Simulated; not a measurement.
MnRu:

```xyz
2
Lattice="2.6252 0.0000 0.0000 -1.3126 2.2735 0.0000 0.0000 0.0000 4.0655" Properties=species:S:1:pos:R:3 pbc="T T T"
Ru    0.0000    1.5157    0.0000
Mn    1.3126    0.7578    2.0328
```

The cell comes from a database or a generator and needn't be the stable form of this composition.

* Program: an electronic-structure code
* Task: relaxation of cell and atoms
* Functional: RPBE
* Potentials or basis: built-in PAW
* Cutoff: 420 eV (not typed: the program's choice for these potentials)
* k mesh: 9 × 9 × 5
* Occupations: fermi-dirac, width 0.05 eV
* Spin: collinear spin, ferromagnetic start
* Starting moments: [1.0, 4.0] μB

At the start: volume 12.13 Å³/atom.

How do energy, volume and symmetry change on relaxing?

It ends after 5 steps and the volume is 12.64 Å³/atom (+4.2 %); space group P-6m2 (No. 187, to 0.05 Å); moment 0.51 μB per cell.

The path:
```csv
step,energy change (eV),largest force (eV/Å),volume (Å³)
1,0.0000,0.0000,24.26
2,-0.0349,0.0000,25.41
3,-0.0364,0.0000,25.28
4,-0.0365,0.0000,25.27
5,-0.0370,0.0000,25.27
```

Final structure:
```xyz
2
Lattice="2.6553 0.0000 0.0000 -1.3276 2.2995 0.0000 0.0000 0.0000 4.1392" Properties=species:S:1:pos:R:3 pbc="T T T"
Ru    0.0000    1.5330    0.0000
Mn    1.3276    0.7665    2.0696
```

Caveat: the plane-wave basis is chosen anew once the cell has moved, so the energies of steps on either side of that aren't comparable; the moment fell far below its start of 4 μB, so a state of higher moment may lie lower in energy; the PAW data sets come from PBE, with cores solved anew for the run's functional, which leaves a small shift of forces and pressure; the starting moments weren't kept.

The RPBE cell relaxation behind this (2 atoms in its input) took 38 s on 2 threads of Intel Xeon at 2.7 GHz, with a peak memory of 0.38 GiB. Command: `dft run input.yaml --threads 2 --pin off --max-ram 5632MiB --backend cpu --events-out ev --progress --plain --runs-dir out`. The host was shared, and the program was a development build.
